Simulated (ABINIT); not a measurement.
NbAl3:

```
CELL_PARAMETERS angstrom
-1.91698 1.91698 4.29245
1.91698 -1.91698 4.29245
1.91698 1.91698 -4.29245
ATOMIC_POSITIONS crystal
Nb 0.00000 0.00000 0.00000
Al 0.25000 0.75000 0.50000
Al 0.75000 0.25000 0.50000
Al 0.50000 0.50000 0.00000
```

The cell comes from a database or a generator and needn't be the stable form of this composition.

```yaml
Program: ABINIT 10.8.3 (patched build)
Task: relaxation of cell and atoms
Functional: LDA
Potentials_or_basis: PseudoDojo NC SR LDA v0.4.1 standard
Cutoff: 1116 eV
k_mesh: 8 × 8 × 8
Occupations: fermi-dirac, width 0.05 eV
Spin: no spin polarisation
```

At the start: pressure -4.3 GPa; volume 15.77 Å³/atom.

**Question.** How do energy, volume and symmetry change on relaxing?

**Answer.** Over 6 steps the energy falls by 7.3 meV/atom and the volume is 15.25 Å³/atom (-3.3 %); space group I4/mmm (No. 139, to 0.05 Å).

Step by step:
```
step  energy change (eV)  largest force (eV/Å)  pressure (GPa)  volume (Å³)
   1              0.0000                0.0000           -4.34        63.10
   2             -0.0185                0.0000           -2.69        62.26
   3             -0.0292                0.0000            0.12        60.96
   4             -0.0292                0.0000            0.00        61.02
   5             -0.0292                0.0000            0.00        61.02
   6             -0.0292                0.0000            0.00        61.02
```

Final structure:
```cif
data_structure
_symmetry_space_group_name_H-M 'P 1'
_symmetry_Int_Tables_number 1
_cell_length_a 5.0248
_cell_length_b 5.0248
_cell_length_c 5.0248
_cell_angle_alpha 135.706
_cell_angle_beta 135.706
_cell_angle_gamma 64.436
_cell_volume 61.02
loop_
_atom_site_label
_atom_site_type_symbol
_atom_site_fract_x
_atom_site_fract_y
_atom_site_fract_z
_atom_site_occupancy
Nb1 Nb 0.00000 0.00000 0.00000 1
Al1 Al 0.25000 0.75000 0.50000 1
Al2 Al 0.75000 0.25000 0.50000 1
Al3 Al 0.50000 0.50000 0.00000 1
```

The LDA cell relaxation behind this (4 atoms in its input) took 7.2 min (wall time) on 4 MPI ranks of Arm Neoverse V1. The command was `mpirun --bind-to none -np 4 abinit run.abi > log 2>&1`. The host was shared with other jobs, which can slow a run.
